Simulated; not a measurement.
**A vibration from a frozen displacement in GaAs**

Theory: DFT r2SCAN, scalar-relativistic, plane waves, PAW. The runs took a 500 eV cutoff, a Γ-centred 8×8×8 mesh and Gaussian smearing (0.05 eV). No spin polarisation. Energies are free energies at this smearing, counted from the undisturbed cell; pressure is positive in compression.

Reference structure (as given, not relaxed at this level; it stands at 0.5 GPa):

```
CELL_PARAMETERS angstrom
0.00000 2.82685 2.82685
2.82685 0.00000 2.82685
2.82685 2.82685 0.00000
ATOMIC_POSITIONS crystal
Ga 0.00000 0.00000 0.00000
As 0.75000 0.75000 0.75000
```

Every As atom is moved by x along the Cartesian unit vector (0.577, -0.577, -0.577); the cell and all other atoms stay fixed. The cell's volume is 45.18 Å³; the moved atoms weigh 74.922 u together and the others 69.723 u.

| x (Å) | ΔE (meV/cell) | total force on the moved atoms along the move (eV/Å) | pressure (GPa) |
| --- | --- | --- | --- |
| -0.2000 | 151.09 | 1.3278 | 1.3711 |
| -0.1500 | 90.22 | 1.0969 | 1.0296 |
| -0.1000 | 42.49 | 0.8012 | 0.7531 |
| -0.0500 | 11.24 | 0.4370 | 0.5669 |
| 0.0000 | 0.00 | 0.0000 | 0.4982 |
| 0.0500 | 12.54 | -0.5149 | 0.5773 |
| 0.1000 | 52.90 | -1.1141 | 0.8371 |
| 0.1500 | 125.49 | -1.8058 | 1.3137 |
| 0.1750 | 175.38 | -2.1897 | 1.6455 |
| 0.2000 | 235.20 | -2.6008 | 2.0467 |

**Question.** What frequency belongs to this motion?

**Answer.** The force constant is k = −dF/dx = 9.519 eV/Å², from the parabola through x = -0.0500, 0 and 0.0500. In every cell the moved atoms swing against the rest, so the mass is μ = m₁m₂/(m₁ + m₂) = 36.114 u, and ν̃ = 521.5 cm⁻¹ × √(|k|/μ) = 268 cm⁻¹. To first order in x, and within 1 %, the force on every atom lies along the move and, within each of the two groups, in proportion to the atom's mass, so this is itself a mode at the zone centre of this cell, taken without macroscopic field (the transverse frequency in a polar insulator).

**Question.** How far does the harmonic law reach?

**Answer.** At x = -0.200 Å, kx²/2 = 190.39 meV against the computed 151.09 meV (-20.6 %): the well softens in this direction at large amplitude.

Timing: 10 of the runs behind this (r2SCAN single point; inputs of 2 atoms) took 5.2 to 21 s of wall time each (median 5.5 s), on one thread of AMD EPYC (Zen 3) or Intel Xeon 6975P-C (Granite Rapids). Launch command: `dft run input.yaml --threads 1 --pin off --max-ram 2560MiB --backend cpu --events-out ev --progress --plain --runs-dir out`. The hosts were shared, so the times are rough. The program was a development build.
